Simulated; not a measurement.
## Calculated Ge-73 nuclear quadrupole resonance for Y5Ge3

Cell: a computed structure from the Materials Project (it need not be an observed phase), atoms as given.

```
Y Ge
1.0
     8.49320    0.00000    0.00000
    -4.24660    7.35533    0.00000
     0.00000    0.00000    6.44542
Y Ge
10 6
Direct
  0.00000 0.75703 0.75000
  0.00000 0.24297 0.25000
  0.75703 0.75703 0.25000
  0.75703 0.00000 0.75000
  0.24297 0.24297 0.75000
  0.24297 0.00000 0.25000
  0.33333 0.66667 0.50000
  0.66667 0.33333 0.00000
  0.66667 0.33333 0.50000
  0.33333 0.66667 0.00000
  0.39338 0.00000 0.75000
  0.39338 0.39338 0.25000
  0.00000 0.60662 0.25000
  0.00000 0.39338 0.75000
  0.60662 0.60662 0.75000
  0.60662 0.00000 0.25000
```

Atoms are numbered from 1 in the order listed; like atoms form one site, named after its first atom.

Computed with an electronic-structure code: DFT, PBE, plane waves and PAW (field gradients read without the response of the frozen cores, which leaves them typically 4 to 6 % off), scalar-relativistic, 420 eV cutoff, Γ-centred 4×4×5 k-points, Fermi–Dirac smearing 0.05 eV.

Ge-73: I = 9/2, Q = -196.0 mb (year-2017 value). Static lattice, zero field.

Question: The simulated lines lie at 1.59, 2.99, 4.51, 6.02 MHz. What are |C_Q|, η and |V_zz| at Ge?

Answer: For I = 9/2 and η = 0 the lines are |C_Q|/24 times 1, 2, 3 and 4; η shifts the lowest up most. Here |C_Q| = 36.1 MHz, η = 0.08 and |V_zz| = 7.62 × 10²¹ V/m². The calculation gives V_zz positive; the lines don't show the sign. The site has 9 Y at 2.92–3.47 Å, 2 Ge at 3.70 Å.

The run finds no gap above 0.1 eV (a metal, or nearly one), so the gradients can move by 10 % or more with the k-mesh. Without spin–orbit coupling (the program notes it for Y) the gradients can shift by some per cent, and by up to a factor of two, as the program warns.

Hardware: 1 thread of Intel Xeon Platinum 8488C (Sapphire Rapids) (x86_64; 16 cores open to the job, memory cap 3.0 GiB, no GPU), a shared host with a load of 0.3 a core. Wall time 31 s, CPU time 31 s, peak memory 0.9 GiB.
